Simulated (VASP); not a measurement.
Set up this calculation in VASP 6.6.1, as the native input.

* Task: Born charges and dielectric tensor
* Functional: PBE
* Potentials or basis: VASP PAW PBE potentials, release 64 (Ca_sv, F)
* Cutoff: 520 eV
* k mesh: 8 × 8 × 8
* Occupations: gaussian, width 0.02 eV
* Spin: no spin polarisation
* Further INCAR settings: ALGO = Normal; EDIFF = 1e-08; IBRION = 8

The structure of CaF2 (Fluorite) lies in POSCAR:

```
CaF2
1.0
    0.0000000000      2.7310000000      2.7310000000
    2.7310000000      0.0000000000      2.7310000000
    2.7310000000      2.7310000000      0.0000000000
Ca F
1 2
Direct
    0.0000000000      0.0000000000      0.0000000000
    0.7500000000      0.7500000000      0.7500000000
    0.2500000000      0.2500000000      0.2500000000
```

These files were run (other wordings do the same):

INCAR

```
PREC = Accurate
ENCUT = 520
EDIFF = 1E-8
ISMEAR = 0
SIGMA = 0.02
LREAL = False
LASPH = True
NELM = 80
ALGO = Normal
ISIF = 2
LWAVE = False
LCHARG = False
GGA = PE
LEPSILON = True
IBRION = 8
```

KPOINTS

```
Automatic mesh
0
Gamma
  8 8 8
```

Potentials or basis: VASP PAW PBE potentials, release 64 (Ca_sv, F).

Run with:

```console
$ cat potpaw_PBE.64/Ca_sv/POTCAR potpaw_PBE.64/F/POTCAR > POTCAR
$ mpirun -np 1 vasp_std > vasp.out
```

It gave:

```json
{
  "Band gap on the k mesh": "7.28 eV, indirect (least direct gap 7.53 eV)",
  "Electronic dielectric tensor (diagonal)": "2.27",
  "Born charges (mean of the diagonal)": "Ca +2.37; F -1.18 e",
  "Highest phonon frequency at Γ, LO-TO splitting left out": "321 cm⁻¹"
}
```

Wall time 12 min on 1 thread of Intel(R) Xeon(R) Platinum 8259CL CPU @ 2.50GHz (Skylake/Cascade Lake) (shared host), peak memory 0.35 GiB.
